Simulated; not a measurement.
## Ni: no result

The cell (1 atom) is Ni as an experimental structure (space group Fm-3m). Source: COD entry 4320486; the sample's temperature and pressure aren't taken into account, and it need not be the stable phase.

The calculation used DFT, PBE, PAW, plane waves, scalar-relativistic.

```yaml
crystal:
  lattice:
    - [0.0, 1.76144, 1.76144]
    - [1.76144, 0.0, 1.76144]
    - [1.76144, 1.76144, 0.0]
  atoms:
    - { symbol: Ni, position: [0.0, 0.0, 0.0], spin: 2.0 }
magnetization:
  spin_polarized: true
hamiltonian:
  xc: pbe
  pseudopotentials: { kind: paw }
basis:
  ecutwfc: 420
kpoints:
  mp_grid: { grid: [15, 15, 15] }
scf:
  occupations: { method: gaussian, width: 0.1 }
  lower_state_search: "off"
  algorithm: density_mixing
  max_iter: 80
  mixing: { algorithm: anderson, ndim: 1, beta: 0.7, preconditioner: kerker }
output:
  forces: true
  stress: true
```

The starting density is a sum of atomic densities.

A small moment in a metal is sensitive to the mesh and the smearing. With one magnetic atom in the cell its copies can only be parallel; orders in a larger cell may lie lower. Only one magnetic start was run, with no search, so the state need not be the lowest.

Launched as:
```sh
dft run input.yaml --threads 2 --pin off --max-ram 5120MiB --backend cpu --events-out ev --progress --plain --runs-dir out
```

Time: 13 s on 2 threads of Intel(R) Xeon(R) Platinum 8488C (Sapphire Rapids) (shared host), peak memory 0.37 GiB.

```
SCF iter   1: F=—  HF=-5839.452028 eV  |F-HF|=—  |Δ(HF+E_count)|=         —  Δρ=1.26e-1 (↑1.15e-1 ↓1.26e-1)  dr2=9.72e-3  dr2_m=1.45e0  M=0.940 μB ∫|m|=1.048 μB  β_m=1.32  ethr=5.60e-5  ⟨swp⟩=1.0  Hψ=22959  notcnv=0
Mixer restart at iter 1: flushing history
spin-set hold released at iteration 1 (the charge has settled, or the pull on large starting moments outlasts its swing): the magnetisation degrees of freedom join the quasi-Newton model from the next iteration; the mixer history was flushed
SCF iter   2: F=—  HF=-5839.468933 eV  |F-HF|=—  |Δ(HF+E_count)|=   1.69e-2  Δρ=2.08e-2 (↑2.08e-2 ↓7.68e-3)  dr2=2.41e-2  dr2_m=1.32e-2  M=0.729 μB ∫|m|=0.913 μB  β_m=2.80  ethr=5.40e-5  ⟨swp⟩=2.0  Hψ=6720  notcnv=0
SCF iter   3: F=—  HF=-5839.710849 eV  |F-HF|=—  |Δ(HF+E_count)|=   2.42e-1  Δρ=3.36e-2 (↑3.36e-2 ↓3.07e-2)  dr2=8.37e-4  dr2_m=1.03e-1  M=0.705 μB ∫|m|=0.826 μB  β_m=2.65  ethr=5.40e-5  ⟨swp⟩=2.0  Hψ=6719  notcnv=0
SCF iter   4: F=—  HF=-5839.569548 eV  |F-HF|=—  |Δ(HF+E_count)|=   1.41e-1  Δρ=5.22e-2 (↑5.22e-2 ↓3.84e-2)  dr2=1.43e-2  dr2_m=2.05e-1  M=0.653 μB ∫|m|=0.779 μB  β_m=0.70  ethr=4.65e-6  ⟨swp⟩=3.0  Hψ=7514  notcnv=0  defer=9
SCF iter   5: F=—  HF=-5839.714294 eV  |F-HF|=—  |Δ(HF+E_count)|=   1.45e-1  Δρ=2.13e-2 (↑7.44e-3 ↓2.13e-2)  dr2=1.43e-2  dr2_m=1.84e-2  M=0.668 μB ∫|m|=0.775 μB  β_m=2.80  ethr=4.65e-6  ⟨swp⟩=3.0  Hψ=8186  notcnv=0  defer=23
SCF iter   6: F=—  HF=-5839.711328 eV  |F-HF|=—  |Δ(HF+E_count)|=   2.97e-3  Δρ=3.69e-2 (↑1.86e-2 ↓3.69e-2)  dr2=2.30e-2  dr2_m=7.48e-2  M=0.665 μB ∫|m|=0.752 μB  β_m=2.75  ethr=4.65e-6  ⟨swp⟩=3.2  Hψ=8665  notcnv=0  defer=78
SCF iter   7: F=—  HF=-5839.636115 eV  |F-HF|=—  |Δ(HF+E_count)|=   7.52e-2  Δρ=5.98e-2 (↑3.69e-2 ↓5.98e-2)  dr2=3.45e-2  dr2_m=2.31e-1  M=0.652 μB ∫|m|=0.758 μB  β_m=0.70  ethr=4.65e-6  ⟨swp⟩=3.3  Hψ=9332  notcnv=0  defer=127
SCF iter   8: F=—  HF=-5839.731566 eV  |F-HF|=—  |Δ(HF+E_count)|=   9.55e-2  Δρ=2.73e-2 (↑2.73e-2 ↓7.82e-3)  dr2=5.79e-2  dr2_m=1.36e-2  M=0.637 μB ∫|m|=0.739 μB  β_m=2.80  ethr=4.65e-6  ⟨swp⟩=3.2  Hψ=9034  notcnv=0  defer=130
[... 62 iterations left out ...]
SCF iter  71: F=—  HF=-5881.040014 eV  |F-HF|=—  |Δ(HF+E_count)|=    2.85e0  Δρ=7.42e-1 (↑7.42e-1 ↓7.42e-1)  dr2=1.14e2  dr2_m=5.26e-10  M=0.000 μB ∫|m|=0.000 μB  β_m=0.70  ethr=4.65e-6  ⟨swp⟩=7.1  Hψ=19815  notcnv=1  defer=240
SCF iter  72: F=—  HF=-5878.190099 eV  |F-HF|=—  |Δ(HF+E_count)|=    2.85e0  Δρ=7.42e-1 (↑7.42e-1 ↓7.42e-1)  dr2=1.14e2  dr2_m=2.24e-10  M=0.000 μB ∫|m|=0.000 μB  β_m=0.70  ethr=4.65e-6  ⟨swp⟩=5.6  Hψ=16719  notcnv=0  defer=114
SCF iter  73: F=—  HF=-5881.040050 eV  |F-HF|=—  |Δ(HF+E_count)|=    2.85e0  Δρ=7.42e-1 (↑7.42e-1 ↓7.42e-1)  dr2=1.14e2  dr2_m=7.57e-10  M=0.000 μB ∫|m|=0.000 μB  β_m=0.70  ethr=4.65e-6  ⟨swp⟩=7.1  Hψ=19774  notcnv=2  defer=240
SCF iter  74: F=—  HF=-5878.190046 eV  |F-HF|=—  |Δ(HF+E_count)|=    2.85e0  Δρ=7.42e-1 (↑7.42e-1 ↓7.42e-1)  dr2=1.14e2  dr2_m=5.19e-10  M=0.000 μB ∫|m|=0.000 μB  β_m=0.70  ethr=4.65e-6  ⟨swp⟩=5.5  Hψ=16706  notcnv=0  defer=114
SCF iter  75: F=—  HF=-5881.040123 eV  |F-HF|=—  |Δ(HF+E_count)|=    2.85e0  Δρ=7.42e-1 (↑7.42e-1 ↓7.42e-1)  dr2=1.14e2  dr2_m=1.01e-10  M=0.000 μB ∫|m|=0.000 μB  β_m=0.70  ethr=4.65e-6  ⟨swp⟩=7.1  Hψ=19790  notcnv=1  defer=240
SCF iter  76: F=—  HF=-5878.190096 eV  |F-HF|=—  |Δ(HF+E_count)|=    2.85e0  Δρ=7.42e-1 (↑7.42e-1 ↓7.42e-1)  dr2=1.14e2  dr2_m=2.21e-10  M=0.000 μB ∫|m|=0.000 μB  β_m=0.70  ethr=4.65e-6  ⟨swp⟩=5.5  Hψ=16688  notcnv=0  defer=114
SCF iter  77: F=—  HF=-5881.040235 eV  |F-HF|=—  |Δ(HF+E_count)|=    2.85e0  Δρ=7.42e-1 (↑7.42e-1 ↓7.42e-1)  dr2=1.14e2  dr2_m=6.67e-11  M=0.000 μB ∫|m|=0.000 μB  β_m=0.70  ethr=4.65e-6  ⟨swp⟩=7.1  Hψ=19754  notcnv=0  defer=240
SCF iter  78: F=—  HF=-5878.190058 eV  |F-HF|=—  |Δ(HF+E_count)|=    2.85e0  Δρ=7.42e-1 (↑7.42e-1 ↓7.42e-1)  dr2=1.14e2  dr2_m=6.49e-11  M=0.000 μB ∫|m|=0.000 μB  β_m=0.70  ethr=4.65e-6  ⟨swp⟩=6.1  Hψ=37236  notcnv=0
SCF iter  79: F=—  HF=-5881.040165 eV  |F-HF|=—  |Δ(HF+E_count)|=    2.85e0  Δρ=7.42e-1 (↑7.42e-1 ↓7.42e-1)  dr2=1.14e2  dr2_m=4.16e-13  M=0.000 μB ∫|m|=0.000 μB  β_m=0.70  ethr=4.65e-6  ⟨swp⟩=9.2  Hψ=46046  notcnv=0
SCF iter  80: F=—  HF=-5878.195097 eV  |F-HF|=—  |Δ(HF+E_count)|=    2.85e0  Δρ=7.42e-1 (↑7.42e-1 ↓7.42e-1)  dr2=1.14e2  dr2_m=6.27e-12  M=0.000 μB ∫|m|=0.000 μB  β_m=0.70  ethr=4.65e-6  ⟨swp⟩=5.6  Hψ=36467  notcnv=0
did not converge after 80 iterations: dr2 = 1.14e2 (threshold 1.00e-7), under the density mixer `anderson` [...]
```

Diagnose the failure and say what to change.

The run falls into a cycle of 2 steps and the residual stays around 1e+02 eV: the energy estimate swings by 2.9 eV, as each step overshoots and the next one undoes it. The setting at fault is “linear mixing, β 0.7, Kerker”: with the default settings (MSR1 mixing, preconditioner none) the same cell converges in 9 iterations, spin-polarised, site moments Ni1 0.70 μB, total 0.66 μB per cell, no gap on the k-mesh. Simple mixing is stable only while β stays under 2 divided by the largest eigenvalue of the (preconditioned) dielectric matrix; here it overshoots. Changes that cure it: mixing history raised to 8 (14 iterations); a switch to direct minimisation allowed after 20 iterations, with a limit of 80 (28 iterations); β lowered to 0.175 (61 iterations). No help: preconditioner removed (cycles, last residual 5e+02 eV).
